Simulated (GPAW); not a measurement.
**LaAs in GPAW: convergence with plane-wave cutoff (eV)**

Input of the first run (plane-wave cutoff (eV) 300); the others differ in this setting and in those tied to it:

File run.py:

```python
from ase import Atoms
from ase.dft.bandgap import bandgap
from ase.io import write
from ase.units import GPa
from gpaw import GPAW, PW

atoms = Atoms(['La', 'As'],
              cell=[[3.901181, 0.0, 0.0],
                    [0.0, 3.901181, 0.0],
                    [0.0, 0.0, 3.388717]],
              scaled_positions=[[0.0, 0.0, 0.0],
                                [0.5, 0.5, 0.5]],
              pbc=True)

calc = GPAW(mode=PW(300),
            xc='PBE',
            kpts={'size': (5, 5, 6), 'gamma': True},
            occupations={'name': 'fermi-dirac', 'width': 0.05},
            nbands=20,
            convergence={'density': 1e-05, 'energy': 1e-05},
            maxiter=100,
            txt='gpaw.txt')
atoms.calc = calc
energy = atoms.get_potential_energy()
forces = atoms.get_forces()
stress = atoms.get_stress()
calc.write('gs.gpw')
write('result.traj', atoms)
print(f'Energy: {energy:.6f} eV')
print('Forces (eV/A):')
print(forces.round(4))
print('Stress (GPa):', (stress / GPa).round(3))
print('Fermi level:', round(calc.get_fermi_level(), 4), 'eV')
print(f'Gap: {bandgap(calc)[0]:.4f} eV, direct: {bandgap(calc, direct=True)[0]:.4f} eV')
```

Potentials or basis: GPAW PAW data sets (gpaw-data 1.2.1), pw.

Command:

```bash
$ OMP_NUM_THREADS=1 python run.py
```

The cell comes from a database or a generator and needn't be the stable form of this composition.

Hardware: 1 thread of Arm Neoverse V1 (shared host).

```tsv
plane-wave cutoff (eV)	energy less the tightest run, at zero smearing (meV/atom)	pressure (GPa)	SCF cycles	CPU time (s)	peak memory (GiB)
300	8.59	-0.01	10	7.8	0.14
350	5.83	0.16	10	10	0.15
400	4.21	0.12	10	10	0.15
500	1.40	0.15	10	15	0.16
600	0.90	0.18	10	17	0.17
700	0.52	0.17	10	20	0.18
800	0.23	0.18	10	25	0.2
1000	0.08	0.18	10	32	0.23
1200	0.00	0.18	10	34	0.25
```

Against the tightest run, the energy stays within 1 meV/atom from 600 on; the pressure stays within 0.1 GPa from 350 on. The tightest run that finished is the yardstick and may itself not be fully converged.

Caveat, for the tightest run too: one-centre terms of the f shell are cut off. The run has no spin-orbit coupling, so splittings on La are missing.
